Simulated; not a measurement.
Starting structure, HF put at a top Si site (Si$_{2}$W, I4/mmm (No. 139), (0 0 1) face):

```xyz
8
Lattice="3.2025 0.0000 0.0000 0.0000 3.2025 0.0000 0.0000 0.0000 26.0449" Properties=species:S:1:pos:R:3 pbc="T T T"
Si    0.0000    0.0000    8.5000
W     1.6012    1.6012    9.7935
Si    0.0000    0.0000   11.0870
Si    1.6012    1.6012   12.3506
W     0.0000    0.0000   13.6362
Si    1.6012    1.6012   14.8932
F     1.6012    1.6012   17.0732
H     0.8900    1.3634   17.6232
```

Theory: DFT PBEsol, scalar-relativistic, plane waves, PAW. Plane waves to 420 eV, a k mesh through Γ of 9×9×1 on the computed 8-atom cell and Gaussian smearing (0.10 eV); no spin polarisation. A dipole correction removes the field between periodic images along c.

Atoms 1, 2, 3 (counted from 1) are held. The cell is fixed. Force threshold 0.03 eV/Å.

Task: Where does it end?

Result: The energy falls by 0.556 eV in 18 steps, to:

```xyz
8
Lattice="3.2025 0.0000 0.0000 0.0000 3.2025 0.0000 0.0000 0.0000 26.0449" Properties=species:S:1:pos:R:3 pbc="T T T"
Si    0.0000    0.0000    8.5000
W     1.6012    1.6012    9.7935
Si    0.0000    0.0000   11.0870
Si    1.6013    1.6018   12.3479
W     0.0004    0.0007   13.6376
Si    1.6021    1.6022   14.8872
F     1.1584    1.5809   18.2289
H     0.5062    0.9043   18.1890
```

The end is the local minimum or symmetric point that this start leads to. The slab is only 6.5 Å thick, so the energy isn't converged with thickness.

Spin–orbit coupling is left out, which can shift energies with elements as heavy as these.

Cost: 1 run of about 11 core-minutes, on Arm Neoverse V2 (shared hosts).